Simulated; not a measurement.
Input and command of a calculation (plane waves; scalar-relativistic PAW potentials unless the input names others):

```yaml
crystal:
  lattice:
    - [8.7730026087, 8.7730026087, 0.0]
    - [8.7730026087, 0.0, -8.7730026087]
    - [0.0, 8.7730026087, -8.7730026087]
  atoms:
    - { symbol: Li, position: [0.25, 0.25, 0.75] }
    - { symbol: Cs, position: [0.25, 0.25, 0.25] }
    - { symbol: Cs, position: [0.25, 0.75, 0.75] }
    - { symbol: Cs, position: [0.25, 0.75, 0.25] }
    - { symbol: Cs, position: [0.5, 0.5, 0.0] }
    - { symbol: Cs, position: [0.75, 0.25, 0.75] }
    - { symbol: Cs, position: [0.4952099297, 0.4952099297, 0.5047900703] }
    - { symbol: Cs, position: [0.75, 0.25, 0.25] }
    - { symbol: Cs, position: [0.4952099297, 0.0047900703, -0.0047900703] }
    - { symbol: Cs, position: [0.75, 0.75, 0.75] }
    - { symbol: Cs, position: [0.4952099297, 0.0047900703, 0.5047900703] }
    - { symbol: Cs, position: [0.75, 0.75, 0.25] }
    - { symbol: Cs, position: [0.0047900703, 0.4952099297, -0.0047900703] }
    - { symbol: Cs, position: [0.0047900703, 0.4952099297, 0.5047900703] }
    - { symbol: Cs, position: [0.0047900703, 0.0047900703, -0.0047900703] }
    - { symbol: Cs, position: [0.0, 0.0, 0.5] }
    - { symbol: Br, position: [0.3695276587, 0.8914170238, 0.8695276587] }
    - { symbol: Br, position: [0.3698685379, 0.8767104874, 0.3767104874] }
    - { symbol: Br, position: [0.3695276587, 0.3695276587, 0.8695276587] }
    - { symbol: Br, position: [0.3695276587, 0.3695276587, 0.3914170238] }
    - { symbol: Br, position: [0.6232895126, 0.1301314621, 0.1232895126] }
    - { symbol: Br, position: [0.8767104874, 0.8767104874, 0.8698685379] }
    - { symbol: Br, position: [0.6085829762, 0.1304723413, 0.6304723413] }
    - { symbol: Br, position: [0.8767104874, 0.8767104874, 0.3767104874] }
    - { symbol: Br, position: [0.6232895126, 0.6232895126, 0.1232895126] }
    - { symbol: Br, position: [0.8914170238, 0.3695276587, 0.8695276587] }
    - { symbol: Br, position: [0.6232895126, 0.6232895126, 0.6301314621] }
    - { symbol: Br, position: [0.8767104874, 0.3698685379, 0.3767104874] }
    - { symbol: Br, position: [0.1304723413, 0.1304723413, 0.1085829762] }
    - { symbol: Br, position: [0.1304723413, 0.1304723413, 0.6304723413] }
    - { symbol: Br, position: [0.1301314621, 0.6232895126, 0.1232895126] }
    - { symbol: Br, position: [0.1304723413, 0.6085829762, 0.6304723413] }
  host:
    lattice:
      - [4.3865013044, 0.0, 0.0]
      - [0.0, 4.3865013044, 0.0]
      - [0.0, 0.0, 4.3865013044]
    atoms:
      - { symbol: Cs, position: [0.0, 0.0, 0.0] }
      - { symbol: Br, position: [0.5, 0.5, 0.5] }
basis:
  ecutwfc: 420
  xc_grid: 2
  precision: f64
kpoints:
  mp_grid: { grid: [2, 2, 2], shift: [0.0, 0.0, 0.0] }
hamiltonian:
  xc: pbe
scf:
  occupations: { method: gaussian, width: 0.01 }
  mixing: { preconditioner: ldos }
  eigensolver: { kind: davidson }
output:
  forces: true
  eigenvalues: true
```

```bash
dft run input.yaml --threads 4 --pin off --max-ram 6144MiB --backend cpu --events-out ev --progress --plain --runs-dir out
```

Abridged log:
```
Basis set: ecut = 420 eV, 26469 PW (Γ), exchange–correlation on 180×180×180 points (8 copies of the dense FFT grid, shifted against one another)
Bands: 157, of which v1, the nominal top of the filled ones, is band 125 counted from 1 (124 counted from 0)
Symmetry: 48 space group operations
k-points: 3 of 8
SCF iter   1: F=—  HF=-129851.882396 eV  |F-HF|=—  |Δ(HF+E_count)|=         —  Δρ=4.75e-4  dr2=7.26e-3  ethr=1.77e-3  ⟨swp⟩=19.0  Hψ=2702  notcnv=1
SCF iter   2: F=—  HF=-129851.910510 eV  |F-HF|=—  |Δ(HF+E_count)|=   2.81e-2  Δρ=4.49e-4  dr2=1.34e-2  ethr=2.90e-6  ⟨swp⟩=9.3  Hψ=2323  notcnv=0  defer=67
SCF iter   3: F=—  HF=-129851.906977 eV  |F-HF|=—  |Δ(HF+E_count)|=   3.53e-3  Δρ=1.56e-4  dr2=1.36e-3  ethr=2.90e-6  ⟨swp⟩=14.3  Hψ=1636  notcnv=1  defer=5
SCF iter   4: F=—  HF=-129851.906613 eV  |F-HF|=—  |Δ(HF+E_count)|=   3.64e-4  Δρ=4.47e-5  dr2=3.07e-5  ethr=1.13e-8  ⟨swp⟩=6.3  Hψ=2192  notcnv=0
automatic band count: iteration 4 solves 139 bands in place of 157: the levels show a gap, and the empty bands left out lie too high to hold charge; the band table lists the bands solved (type scf.n_extra_bands for more)
SCF iter   5: F=—  HF=-129851.906540 eV  |F-HF|=—  |Δ(HF+E_count)|=   7.29e-5  Δρ=1.56e-5  dr2=3.23e-6  ethr=1.13e-8  ⟨swp⟩=4.0  Hψ=1012  notcnv=0
SCF iter   6: F=—  HF=-129851.906542 eV  |F-HF|=—  |Δ(HF+E_count)|=   1.52e-6  Δρ=3.92e-6  dr2=4.76e-7  ethr=1.29e-9  ⟨swp⟩=4.0  Hψ=1062  notcnv=0
SCF iter   7: F=-129851.906542 eV  HF=-129851.906542 eV  |F-HF|=2.74e-8  |Δ(HF+E_count)|=   2.83e-8  Δρ=1.19e-6  dr2=3.82e-8  ethr=1.91e-10  ⟨swp⟩=4.0  Hψ=1073  notcnv=0
SCF 1 converged in 7 iterations: F = -129851.906542 eV  dr2 = 3.82e-8
  Residual-converged pass: ⟨swp⟩=4.0  Hψ=1181  notcnv=0  max |occ|·‖R‖ = 6.5e-6 eV (tolerance 6.7e-6 eV) dr2=4.08e-8  dr2_onsite=9.34e-10  max |Δocc| = 0.0e0
SCF converged after 7 iterations
Free energy (F): -129851.906542 eV
Harris-Foulkes:  -129851.906542 eV  (|F-HF|=2.74e-8)
Internal energy: -129851.906542 eV  (E = F + TS)
E sigma→0 (E₀):  -129851.906542 eV
Fermi energy:    4.272836 eV
--- Forces (eV/Å), atoms counted from 1 ---
  atom   1  Li     0.00000000     0.00000000     0.00000000
  atom   2  Cs     0.00000000     0.00000000     0.00000000
  atom   3  Cs     0.00000000     0.00000000     0.00000000
  atom   4  Cs     0.00000000     0.00000000     0.00000000
  atom   5  Cs     0.00000000     0.00000000     0.00000000
  atom   6  Cs     0.00000000     0.00000000     0.00000000
  atom   7  Cs     0.01603801     0.00000000     0.00000000
  atom   8  Cs     0.00000000     0.00000000     0.00000000
  atom   9  Cs     0.00000000     0.01603801     0.00000000
  atom  10  Cs     0.00000000     0.00000000     0.00000000
  atom  11  Cs     0.00000000     0.00000000     0.01603801
  atom  12  Cs     0.00000000     0.00000000     0.00000000
  atom  13  Cs     0.00000000     0.00000000    -0.01603801
  atom  14  Cs     0.00000000    -0.01603801     0.00000000
  atom  15  Cs    -0.01603801     0.00000000     0.00000000
  atom  16  Cs     0.00000000     0.00000000     0.00000000
  atom  17  Br     0.00056365    -0.00056365    -0.00056365
  atom  18  Br     0.00276409     0.00276409     0.00276409
  atom  19  Br    -0.00056365    -0.00056365     0.00056365
  atom  20  Br    -0.00056365     0.00056365    -0.00056365
  atom  21  Br    -0.00276409     0.00276409     0.00276409
  atom  22  Br    -0.00276409     0.00276409    -0.00276409
  atom  23  Br    -0.00056365    -0.00056365    -0.00056365
  atom  24  Br    -0.00276409    -0.00276409     0.00276409
  atom  25  Br     0.00276409     0.00276409    -0.00276409
  atom  26  Br     0.00056365     0.00056365     0.00056365
  atom  27  Br     0.00276409    -0.00276409     0.00276409
  atom  28  Br     0.00276409    -0.00276409    -0.00276409
  atom  29  Br     0.00056365    -0.00056365     0.00056365
  atom  30  Br     0.00056365     0.00056365    -0.00056365
  atom  31  Br    -0.00276409    -0.00276409    -0.00276409
  atom  32  Br    -0.00056365     0.00056365     0.00056365
```

Apart from outputs, empty bands and the relaxation, which only the reference makes, the input differs from a reference run on usual settings in scf.mixing.preconditioner: not typed → "ldos"; scf.eigensolver.kind: not typed → "davidson"; basis.precision: not typed → "f64". The reference, at the same geometry, ended its own course with largest force 0.016 eV/Å, gap on the mesh 3.86 eV. This run converged in 7 SCF iterations with an energy at zero smearing within 0.01 meV/atom of the reference's, largest force 0.016 eV/Å, gap on the mesh 3.86 eV.

Time: 24 s on 4 threads of Arm Neoverse V2 (shared host), peak memory 3.8 GiB.